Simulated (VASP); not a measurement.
# HgS (F-43m) in VASP: notebook

One crystal, HgS, is run at these levels: PBE; tasks: relaxation of cell and atoms.

Everything below comes from runs of VASP 6.6.1. Logs are shortened: lines on timing, memory, paths and dates and some standing lists are left out, and cuts for length are marked.

## Step 1: Starting point

Symmetry: F-43m, No. 216, cubic system. Conventional cell: a = 5.852 Å, b = 5.852 Å, c = 5.852 Å, α = 90.00°, β = 90.00°, γ = 90.00°. Hg (site symmetry -43m) is surrounded by 4 S at 2.53 Å. S (site symmetry -43m) is surrounded by 4 Hg at 2.53 Å.

Measurements of this composition are mostly on another form, of space group No. 152.

## Step 2: Relaxation of cell and atoms, PBE

File INCAR:

```
SYSTEM = HgS
  ALGO = Normal
  EDIFF = 1E-7
  EDIFFG = -0.02
  ENCUT = 580
  GGA = PE
  IBRION = 2
  ISIF = 3
  ISMEAR = -1
  LASPH = .True.
  LCHARG = .False.
  LREAL = .False.
  LWAVE = .False.
  NELM = 80
  NSW = 40
  PREC = Accurate
  SIGMA = 0.05
```

File KPOINTS:

```
k-points
0
Gamma
  8 8 8
  0 0 0
```

File POSCAR:

```
HgS
1.0
    0.0000000000      2.9258500000      2.9258500000
    2.9258500000      0.0000000000      2.9258500000
    2.9258500000      2.9258500000      0.0000000000
Hg S
1 1
Direct
    0.0000000000      0.0000000000      0.0000000000
    0.7500000000      0.7500000000      0.7500000000
```

Potentials or basis: VASP PAW PBE potentials, release 64 (Hg, S).

Run with:

```sh
cat potpaw_PBE.64/Hg/POTCAR potpaw_PBE.64/S/POTCAR > POTCAR
mpirun -np 1 vasp_std > vasp.out
```

OUTCAR:

```text
SYSTEM = HgS
   EDIFF = 1E-7
   EDIFFG = -0.02
   ENCUT = 580
   GGA = PE
   IBRION = 2
   ISIF = 3
   ISMEAR = -1
   LASPH = .True.
   LREAL = .False.
   NELM = 80
   NSW = 40
   PREC = Accurate

 ion  position               nearest neighbor table
   1  0.000  0.000  0.000-   2 2.53   2 2.53   2 2.53   2 2.53
   2  0.750  0.750  0.750-   1 2.53   1 2.53   1 2.53   1 2.53

  LATTYP: Found a face centered cubic cell.
 ALAT       =     5.8517000000

  Lattice vectors:

 A1 = (   0.0000000000,   2.9258500000,   2.9258500000)
 A2 = (   2.9258500000,   0.0000000000,   2.9258500000)
 A3 = (   2.9258500000,   2.9258500000,   0.0000000000)

Analysis of symmetry for initial positions (statically):
=====================================================================
 Subroutine PRICEL returns:
 Original cell was already a primitive cell.

 Routine SETGRP: Setting up the symmetry group for a
 face centered cubic supercell.

 Subroutine GETGRP returns: Found 24 space group operations
 (whereof 24 operations were pure point group operations)
 out of a pool of 48 trial point group operations.

The static configuration has the point symmetry T_d .

Analysis of symmetry for dynamics (positions and initial velocities):
=====================================================================
 Subroutine PRICEL returns:
 Original cell was already a primitive cell.

 Routine SETGRP: Setting up the symmetry group for a
 face centered cubic supercell.

 Subroutine GETGRP returns: Found 24 space group operations
 (whereof 24 operations were pure point group operations)
 out of a pool of 48 trial point group operations.

The dynamic configuration has the point symmetry T_d .

 Subroutine INISYM returns: Found 24 space group operations
 (whereof 24 operations are pure point group operations),
 and found     1 'primitive' translations

----------------------------------------------------------------------------------------

                                     Primitive cell

  volume of cell :      50.0941

  direct lattice vectors                    reciprocal lattice vectors
     0.000000000  2.925850000  2.925850000    -0.170890510  0.170890510  0.170890510
     2.925850000  0.000000000  2.925850000     0.170890510 -0.170890510  0.170890510
     2.925850000  2.925850000  0.000000000     0.170890510  0.170890510 -0.170890510

  length of vectors
     4.137776751  4.137776751  4.137776751     0.295991047  0.295991047  0.295991047

  position of ions in fractional coordinates (direct lattice)
     0.000000000  0.000000000  0.000000000
     0.750000000  0.750000000  0.750000000

  ion indices of the primitive-cell ions
   primitive index   ion index
                 1           1
                 2           2

----------------------------------------------------------------------------------------

 KPOINTS: k-points

Automatic generation of k-mesh.
 Grid dimensions read from file:
 generate k-points for:    8    8    8

 Generating k-lattice:

  Cartesian coordinates                     Fractional coordinates (reciprocal lattice)
    -0.021361314  0.021361314  0.021361314     0.125000000  0.000000000  0.000000000
     0.021361314 -0.021361314  0.021361314     0.000000000  0.125000000  0.000000000
     0.021361314  0.021361314 -0.021361314     0.000000000  0.000000000  0.125000000

  Length of vectors
     0.036998881  0.036998881  0.036998881

  Shift w.r.t. Gamma in fractional coordinates (k-lattice)
     0.000000000  0.000000000  0.000000000

 Subroutine IBZKPT returns following result:
 ===========================================

 Found     29 irreducible k-points:

 Following reciprocal coordinates:
            Coordinates               Weight
  0.000000  0.000000  0.000000      1.000000
  0.125000  0.000000  0.000000      8.000000
  0.250000  0.000000  0.000000      8.000000
  0.375000  0.000000  0.000000      8.000000
  0.500000  0.000000  0.000000      4.000000
  0.125000  0.125000  0.000000      6.000000
[... 16 lines left out ...]
  0.500000  0.250000  0.125000     48.000000
 -0.375000  0.250000  0.125000     24.000000
 [... further k-points ...]
   k-points           NKPTS =     29   k-points in BZ     NKDIM =     29   number of bands    NBANDS=     13
   number of dos      NEDOS =    301   number of ions     NIONS =      2
   total plane-waves  NPLWV =  46656
   dimension x,y,z NGX =    36 NGY =   36 NGZ =   36
   dimension x,y,z NGXF=    72 NGYF=   72 NGZF=   72
   ions per type =               1   1
   NGX,Y,Z   is equivalent  to a cutoff of  14.46, 14.46, 14.46 a.u.
   NGXF,Y,Z  is equivalent  to a cutoff of  28.93, 28.93, 28.93 a.u.
 SYSTEM =  HgS
   PREC   = accura    normal or accurate (medium, high low for compatibility)
   ISTART =      0    job   : 0-new  1-cont  2-samecut
   ICHARG =      2    charge: 1-file 2-atom 10-const
   ISPIN  =      1    spin polarized calculation?
   LNONCOLLINEAR =      F non collinear calculations
   LSORBIT =      F    spin-orbit coupling
   LASPH  =      T    aspherical Exc in radial PAW
   ENCUT  =  580.0 eV  42.63 Ry    6.53 a.u.   8.13  8.13  8.13*2*pi/ulx,y,z
   NELM   =     80;   NELMIN=  2; NELMDL= -5     # of ELM steps
   EDIFF  = 0.1E-06   stopping-criterion for ELM
   LREAL  =      F    real-space projection
   EDIFFG = -.2E-01   stopping-criterion for IOM
   NSW    =     40    number of steps for IOM
   IBRION =      2    ionic relax: 0-MD 1-quasi-New 2-CG
   NFREE  =      1    steps in history (QN), initial steepest desc. (CG)
   ISIF   =      3    stress and relaxation
   ISYM   =      2    0-nonsym 1-usesym 2-fastsym
   POTIM  = 0.5000    time-step for ionic-motion
   TEBEG  =    0.0;   TEEND  =   0.0 temperature during run
   PSTRESS=    0.0 pullay stress
   NELECT =      18.0000    total number of electrons
   NUPDOWN=      -1.0000    fix difference up-down
   EMIN   =  10.00;   EMAX   =-10.00  energy-range for DOS
   EFERMI =   0.00;   METHOD = LEGACY
   ISMEAR =    -1;   SIGMA  =   0.05  broadening in eV -4-tet -1-fermi 0-gaus
   EFERMI_NEDOS =   21; number of points for ismear=-14 and -15
   IALGO  =     38    algorithm
   IMIX   =      4    mixing-type and parameters
     AMIX     =   0.40;   BMIX     =  1.00
     AMIX_MAG =   1.60;   BMIX_MAG =  1.00
  volume/ion in A,a.u.               =      25.05       169.03
  Fermi-wavevector in a.u.,A,eV,Ry     =   1.163868  2.199391 18.430288  1.354588
  Thomas-Fermi vector in A             =   2.300412
   LORBIT       =      0    0 simple, 1 ext, 2 COOP (PROOUT), +10 PAW based schemes
   GGA     = PE    functional components
   LHFCALC =     F    Hartree Fock is set to
   AEXX    =    0.0000 exact exchange contribution
   IVDW    =     0    specifies the selected vdW correction
   LEPSILON=     F    determine dielectric tensor
   LRPA    =     F    only Hartree local field effects (RPA)
 conjugate gradient relaxation of ions
 non-spin polarized calculation
  energy-cutoff  :      580.00
  volume of cell :       50.09
 maximum number of plane-waves:      1639
 NGX is ok and might be reduce to    36
   NGX = 17   NGY = 17   NGZ = 17

--------------------------------------- Ionic step        1  -------------------------------------------

 number of electron      18.0000000 magnetization

 Free energy of the ion-electron system (eV)
  ---------------------------------------------------
  ext. energy  EPLUGINS =         0.00000000
  ---------------------------------------------------
  free energy    TOTEN  =        -4.50186678 eV

  energy without entropy =       -4.50124965  energy(sigma->0) =       -4.50155821

------------------------ aborting loop because EDIFF is reached ----------------------------------------

  FORCE on cell =-STRESS in cart. coord.  units (eV):
  Direction    XX          YY          ZZ          XY          YZ          ZX
  --------------------------------------------------------------------------------------
  -------------------------------------------------------------------------------------
  Total        1.4409058      1.4409058      1.4409058      0.0000000     -0.0000000      0.0000000
  in kB       46.0850428     46.0850428     46.0850428      0.0000000     -0.0000000      0.0000000
  external PRESSURE =      46.0850428 kB  Pullay stress =       0.0000000 kB
[... 57 lines left out ...]
  energy  without entropy=       -4.5477223076  energy(sigma->0) =       -4.54807087

--------------------------------------- Ionic step        3  -------------------------------------------

 number of electron      18.0000002 magnetization

 Free energy of the ion-electron system (eV)
  ---------------------------------------------------
  ext. energy  EPLUGINS =         0.00000000
  ---------------------------------------------------
  free energy    TOTEN  =        -4.55441327 eV

  energy without entropy =       -4.55373671  energy(sigma->0) =       -4.55407499

 E-fermi :   1.4550     XC(G=0):  -8.9371

 val. band max:        1.3890811489   @ k =   0.0000   0.0000   0.0000
 cond. band min:       2.1259316583   @ k =   0.1250   0.0000   0.0000
 fundamental gap:      0.7368505094
 Fermi energy:         1.4550399811

 k-point     1 :       0.0000    0.0000    0.0000
  band No.  band energies     occupation
      1     -11.3463      2.00000
      2      -5.2632      2.00000
      3      -5.2632      2.00000
      4      -5.2632      2.00000
      5      -4.4993      2.00000
      6      -4.4993      2.00000
      7       0.8453      1.99999
      8       1.3891      1.57809
      9       1.3891      1.57809
     10       1.3891      1.57809
     11       7.5200      0.00000
     12       7.5200      0.00000
     13       7.5200      0.00000
[... 353 lines left out ...]
 k-point    24 :      -0.3750    0.2500    0.1250
  band No.  band energies     occupation
      1     -10.8137      2.00000
      2      -5.0334      2.00000
      3      -4.9722      2.00000
      4      -4.5493      2.00000
      5      -4.4711      2.00000
      6      -4.0857      2.00000
      7      -3.3517      2.00000
      8      -0.6329      2.00000
      9       0.0993      2.00000
     10       4.2173      0.00000
     11       7.1181      0.00000
     12       7.9703      0.00000
     13       9.3523      0.00000

 [... further k-points ...]

------------------------ aborting loop because EDIFF is reached ----------------------------------------

  FORCE on cell =-STRESS in cart. coord.  units (eV):
  Direction    XX          YY          ZZ          XY          YZ          ZX
  --------------------------------------------------------------------------------------
  -------------------------------------------------------------------------------------
  Total        0.0026238      0.0026238      0.0026238      0.0000000      0.0000000      0.0000000
  in kB        0.0778230      0.0778230      0.0778230      0.0000000      0.0000000      0.0000000
  external PRESSURE =       0.0778230 kB  Pullay stress =       0.0000000 kB
[... 17 lines left out ...]
  FREE ENERGIE OF THE ION-ELECTRON SYSTEM (eV)
  ---------------------------------------------------
  free  energy   TOTEN  =        -4.5544132669 eV

  energy  without entropy=       -4.5537367061  energy(sigma->0) =       -4.55407499

 reached required accuracy - stopping structural energy minimisation
```

Wall time 1.8 min (1 thread of AMD EPYC 7R43 (Zen 3), shared host); peak memory 0.17 GiB.

What came out:

```yaml
Free_energy: -4.5544 eV
Relaxed_volume: 27.01 Å³/atom
Relaxed_cell: a = 4.243 Å, b = 4.243 Å, c = 4.243 Å, α = 60.00°, β = 60.00°, γ = 60.00°
Space_group_after_relaxing_to_0.05_Å: F-43m (No. 216)
Energy_gained_by_relaxing: 26.3 meV/atom
Ionic_steps: 3
Pressure_after_relaxing: 0.0 GPa
Band_gap_on_the_k_mesh: none (metal or under the smearing width)
```

The path:
```tsv
step	energy change (eV)	largest force (eV/Å)	pressure (GPa)	volume (Å³)
1	0.0000	0.0000	4.61	50.09
2	-0.0466	0.0000	-1.27	55.50
3	-0.0525	0.0000	0.01	54.02
```

Final structure:
```cif
data_structure
_symmetry_space_group_name_H-M 'P 1'
_symmetry_Int_Tables_number 1
_cell_length_a 4.2431
_cell_length_b 4.2431
_cell_length_c 4.2431
_cell_angle_alpha 60.000
_cell_angle_beta 60.000
_cell_angle_gamma 60.000
_cell_volume 54.02
loop_
_atom_site_label
_atom_site_type_symbol
_atom_site_fract_x
_atom_site_fract_y
_atom_site_fract_z
_atom_site_occupancy
Hg1 Hg 0.00000 0.00000 0.00000 1
S1 S 0.75000 0.75000 0.75000 1
```

## Step 3: Relaxation of cell and atoms, PBE

File INCAR:

```
SYSTEM = HgS
  PREC = Accurate
  ENCUT = 600
  EDIFF = 1E-7
  ISMEAR = -1
  SIGMA = 0.05
  LREAL = .False.
  LASPH = .True.
  NELM = 100
  ALGO = Normal
  ISIF = 3
  LWAVE = .False.
  LCHARG = .False.
  GGA = PE
  IBRION = 2
  NSW = 60
  EDIFFG = -0.005
```

File KPOINTS:

```
regular mesh
0
Gamma
  8 8 8
  0 0 0
```

POSCAR is that of step 2.

Potentials or basis: VASP PAW PBE potentials, release 64 (Hg, S).

Run with:

```sh
cat potpaw_PBE.64/Hg/POTCAR potpaw_PBE.64/S/POTCAR > POTCAR
mpirun -np 1 vasp_std > vasp.out
```

Run time: 2.4 min. Hardware: 1 thread of AMD EPYC 7R43 (Zen 3), shared host; peak memory 0.16 GiB.

Results (log left out):

```
Free energy                            : -4.5549 eV
Relaxed volume                         : 27.02 Å³/atom
Relaxed cell                           : a = 4.243 Å, b = 4.243 Å, c = 4.243 Å, α = 60.00°, β = 60.00°, γ = 60.00°
Space group after relaxing (to 0.05 Å) : F-43m (No. 216)
Energy gained by relaxing              : 26.5 meV/atom
Ionic steps                            : 3
Pressure after relaxing                : 0.0 GPa
Band gap on the k mesh                 : none (metal or under the smearing width)
```

Step by step:
```
step  energy change (eV)  largest force (eV/Å)  pressure (GPa)  volume (Å³)
   1              0.0000                0.0000            4.63        50.09
   2             -0.0468                0.0000           -1.27        55.52
   3             -0.0529                0.0000            0.01        54.03
```

Final structure:
```
CELL_PARAMETERS angstrom
0.00000 3.00057 3.00057
3.00057 0.00000 3.00057
3.00057 3.00057 0.00000
ATOMIC_POSITIONS crystal
Hg 0.00000 0.00000 0.00000
S 0.75000 0.75000 0.75000
```

Levels at points of the mesh, in eV from the Fermi level:
```csv
k point,band 6,band 7,band 8,band 9,band 10,band 11,band 12,band 13
"(0.00, 0.00, 0.00)",-5.95,-0.61,-0.07,-0.07,-0.07,6.07,6.07,6.07
"(0.50, 0.00, 0.00)",-5.61,-5.06,-0.91,-0.91,1.50,6.72,6.74,6.74
"(0.50, 0.50, 0.00)",-5.59,-4.59,-2.09,-2.09,3.05,3.52,8.38,9.84
```

## Step 4: For comparison

An earlier run on the cell as given: functional PBEsol; potentials or basis VASP PAW PBE potentials, release 64 (Hg, S); cutoff 520 eV; k mesh 8 × 8 × 8; occupations fermi-dirac, width 0.05 eV; no spin polarisation.

* Pressure: 1.2 GPa
* Band gap on the k mesh: none (metal or under the smearing width)

## Step 5: Summary

```tsv
task	level	cell	cutoff (eV)	ladder	gap on the mesh (eV)	pressure (GPa)	relaxed volume (Å³/atom)
relaxation of cell and atoms	PBE	relaxed	580	-	none	0.0	27.01
relaxation of cell and atoms	PBE	relaxed	600	-	none	0.0	27.02
single point	PBEsol	as given	520	free	none	1.2	-
```

Alike in all rows: potentials or basis VASP PAW PBE potentials, release 64 (Hg, S); no spin polarisation; k mesh 8 × 8 × 8; smearing fermi-dirac 0.05 eV.

Caveats: the PAW data sets were made with another functional, which shifts forces and pressure a little (some runs).

Total energies depend on the potentials used, so only differences within one code and one set of settings carry meaning.
